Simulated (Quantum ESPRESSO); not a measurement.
# YSb: zone-centre phonons under several settings

```xyz
2
Lattice="0.0000 3.0950 3.0950 3.0950 0.0000 3.0950 3.0950 3.0950 0.0000" Properties=species:S:1:pos:R:3 pbc="T T T"
Sb    0.0000    0.0000    0.0000
Y     3.0950    3.0950    3.0950
```

All runs used Quantum ESPRESSO 7.5; k mesh 8 × 8 × 8; relaxed cell; no spin polarisation.

```csv
level,potentials,cutoff (eV),occupations,volume (Å³/atom),lowest optical mode without the field (cm⁻¹)
LDA,GBRV 1.5 LDA,612,"cold, width 0.272 eV",27.77,176
PBEsol,GBRV 1.5 PBEsol,612,"gaussian, width 0.2 eV",28.55,170
PBE,SPMS 1.0 PBE,952,"cold, width 0.136 eV",?,?
```

Task: What stands in the row left open?

Result: Volume 29.88 Å³/atom; lowest optical mode without the field 160 cm⁻¹.

Timing: 3 timed runs behind this needed 8.9 to 16 min of wall time each, on one thread of Arm Neoverse V1 or Arm Neoverse V2. The hosts were shared with other jobs, which can slow a run.
